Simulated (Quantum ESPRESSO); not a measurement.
Runs of Quantum ESPRESSO 7.5 on P2Ru. The structure is orthorhombic, space group Pnnm (No. 58). The conventional cell has a = 5.117 Å, b = 5.891 Å, c = 2.871 Å, α = 90.00°, β = 90.00°, γ = 90.00°. Ru (site symmetry 2/m) has 6 P at 2.35 to 2.37 Å as nearest neighbours. P (site symmetry m) has 1 P at 2.23 Å and 3 Ru at 2.35 to 2.37 Å as nearest neighbours. 

```tsv
task	level	potentials or basis	form of the LDA correlation	gap on the mesh (eV)	pressure (GPa)	V0 of scaled cells (Å³/atom)	B0 (GPa)	largest force (eV/Å)
band structure	PBEsol	GBRV 1.5 PBEsol	-	0.65	-2.3	-	-	0.17
single point	PBEsol	GBRV 1.5 PBEsol	-	0.65	-2.3	-	-	0.17
equation of state	LDA	GBRV 1.5 LDA	PZ81	-	-	(b)	(a)	-
equation of state	PBEsol	GBRV 1.5 PBEsol	-	-	-	14.27	215	-
band structure	LDA	GBRV 1.5 LDA	PZ81	0.64	-5.2	-	-	0.21
```

Alike in all rows: no spin polarisation; cell as given; k mesh 5 × 5 × 9; cutoff (eV) 612; smearing fermi-dirac 0.05 eV.

Q: Estimate the missing entries.

A: (a) 223; (b) 14.08.

Caveats: the mesh misses the band edges, which the band path finds closer together (some runs); the cell was scaled at fixed shape and fractional positions, which overstates the stiffness of a crystal with free parameters, most of all of layers and chains (some runs); an odd mesh through Γ misses points on the zone boundary, where band edges often lie (some runs).

A k mesh can miss the band edges, and the runs leave out spin-orbit coupling on Ru.

Wall times with 6 atoms in the input: PBEsol single point, 91 s; LDA band structure, 3.7 min; PBEsol band structure, 4.5 min; LDA equation of state, 7.6 min; PBEsol equation of state, 9.2 min. They ran on 2 MPI ranks of AMD EPYC 7R43 (Zen 3) or Arm Neoverse V1. Launch command of the longest: `OMP_NUM_THREADS=1 mpirun -n 2 pw.x -nk 2 -in pw.in > pw.out`. This isn't a like-for-like benchmark. The hosts were shared with other jobs.
